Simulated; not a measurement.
Crystal: MnAu.

```
Au Mn
1.0
     3.18872    0.00000    0.00000
     0.00000    3.18872    0.00000
     0.00000    0.00000    3.30986
Au Mn
1 1
Direct
  0.00000 0.00000 0.00000
  0.50000 0.50000 0.50000
```

The cell comes from a database or a generator and needn't be the stable form of this composition.

Base run:

| Quantity | Value |
| --- | --- |
| Program | unnamed code |
| Functional | PBEsol |
| Potentials or basis | built-in PAW |
| Cutoff | 420 eV (not typed: the program's choice for these potentials) |
| k mesh | 8 × 8 × 8 |
| Occupations | fermi-dirac, width 0.05 eV |
| Spin | collinear spin, ferromagnetic start |
| Starting moments | [0.0, 4.0] μB |

Its results: band gap on the k mesh none (metal or under the smearing width); pressure -7.8 GPa.

Problem. After a change of settings the same cell gave: band gap on the k mesh none (metal or under the smearing width); pressure -25.9 GPa. Which change was it?
A. spin from collinear spin, ferromagnetic start to collinear spin, random start; moments at the start from [0.0, 4.0] to [0.0, 3.63]
B. moments at the start from [0.0, 4.0] to [0.0, 5.5]
C. spin from collinear spin, ferromagnetic start to no spin polarisation

Solution. C.

Caveats: the PAW data sets come from PBE, with cores solved anew for the run's functional, which leaves a small shift of forces and pressure.

Timing: 4 timed runs behind this (PBEsol single point; inputs of 2 atoms) took 2.5 to 8.2 s of wall time each, on 2 threads of Intel Xeon Platinum 8375C (Ice Lake). Launch command: `dft run input.yaml --threads 2 --pin off --max-ram 5632MiB --backend cpu --events-out ev --progress --plain --runs-dir out`. The hosts were shared with other jobs. The program was a development build.
